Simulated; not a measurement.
The calculation used DFT PBE, scalar-relativistic, plane waves, PAW. Settings: cutoff 420 eV, Γ-centred meshes spaced at most about 0.3 Å⁻¹ (2π included), Gaussian smearing. No spin polarisation.

These are static total energies at zero pressure.

Two forms of SnS2 were relaxed alike.

A.

```
Sn S
1.0
     3.70248    0.00000    0.00000
    -1.85124    3.20644    0.00000
     0.00000    0.00000   13.97135
Sn S
2 4
Cartesian
  0.0000 2.1376 8.7321
  1.8512 1.0688 1.7464
  1.8512 1.0688 10.2101
  0.0000 2.1376 3.2245
  0.0000 0.0000 0.2684
  0.0000 0.0000 7.2541
```

B.

```
Sn S
1.0
     1.85143    1.06892    7.03170
    -1.85143    1.06892    7.03170
     0.00000   -2.13785    7.03170
Sn S
1 2
Direct
  0.00000 0.00000 0.00000
  0.26329 0.26329 0.26329
  0.73671 0.73671 0.73671
```

Question: Which is lower in energy, and by how much?

Answer: They are level within the accuracy (under 1 meV/atom apart). A has space group P6_3mc (No. 186), 27.6 Å³/atom and a gap of 1.51 eV on its mesh; B has the cadmium chloride type, space group R-3m (No. 166), 27.8 Å³/atom and a gap of 1.47 eV. In A, Sn has 6 S at 2.60 Å; S on its first site is surrounded by 3 Sn at 2.60 Å; S on its second site has 3 Sn at 2.60 Å. In B, Sn is surrounded by 6 S at 2.60 Å; S is surrounded by 3 Sn at 2.60 Å. Origin: A, reached from a Materials Project cell; B, invented. Shaken at random and relaxed again, A came back. Shaken at random and relaxed again, B came back. The lowest form computed isn't among them: it has the cadmium iodide type, space group P-3m1 (No. 164), 27.5 Å³/atom, is reached from a measured cell (COD) and lies under 1 meV/atom below the best shown. Checks on A: no imaginary mode on a 2×2×1 q mesh.

No dispersion correction is applied, so the spacing and binding between layers, chains or molecules are poorly described (P6_3mc, R-3m), and this can change margins and order among such cells. Kohn–Sham gaps at this level usually fall short of measured ones. Some types were kept out of the candidates beforehand, so the set may lack a known form.
